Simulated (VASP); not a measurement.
Runs of VASP 6.6.1 on GdAlO3. Symmetry: Pm-3m, No. 221, cubic system. The conventional cell has a = 3.735 Å, b = 3.735 Å, c = 3.735 Å, α = 90.00°, β = 90.00°, γ = 90.00°. Gd (site symmetry m-3m) is surrounded by 12 O at 2.64 Å. Al (site symmetry m-3m) has 6 O at 1.87 Å as nearest neighbours. O (site symmetry 4/mmm) is surrounded by 2 Al at 1.87 Å. The cell comes from a database or a generator and needn't be the stable form of this composition.

```tsv
level	spin	k mesh	gap on the mesh (eV)	pressure (GPa)	moment (μB)
rSCAN	collinear, ferromagnetic start	7 × 7 × 7	3.07	(a)	7.00
SCAN	collinear, ferromagnetic start	7 × 7 × 7	2.99	(b)	7.00
r2SCAN	collinear, ferromagnetic start	7 × 7 × 7	3.14	-5.4	7.00
r2SCAN	collinear, ferromagnetic start, SOC	5 × 5 × 5	-	-5.4	6.98
SCAN	collinear, ferromagnetic start, SOC	5 × 5 × 5	-	-6.8	6.98
```

Alike in all rows: task band structure; potentials or basis VASP PAW PBE potentials, release 64 (Gd, Al, O); cell as given; cutoff (eV) 520; smearing fermi-dirac 0.05 eV.

Estimate the missing entries.

(a) -6.4; (b) -6.7.

Caveats: the PAW data sets were made with another functional, which shifts forces and pressure a little; a cell with one magnetic atom can't hold antiferromagnetic order, which such compounds often take; without U or exact exchange the f levels are misplaced, which can shift volumes; spin-orbit coupling is left out, which moves the levels of the heavy elements (some runs); the mesh misses the band edges, which the band path finds closer together (some runs).

A k mesh can miss the band edges, and rows without SOC leave out spin-orbit coupling on Gd.

Runs at the PBE level aren't shown here.

Wall-clock times with 5 atoms in the input: rSCAN band structure, 9.5 min; r2SCAN band structure, 12 min; SCAN band structure, 13 min; r2SCAN band structure with spin-orbit coupling, 35 min; SCAN band structure with spin-orbit coupling, 35 min. They ran on one MPI rank of Intel Xeon Platinum 8488C (Sapphire Rapids). Launch command of the longest: `mpirun -np 1 vasp_ncl > vasp.out`. This isn't a like-for-like benchmark. The hosts were shared with other jobs.
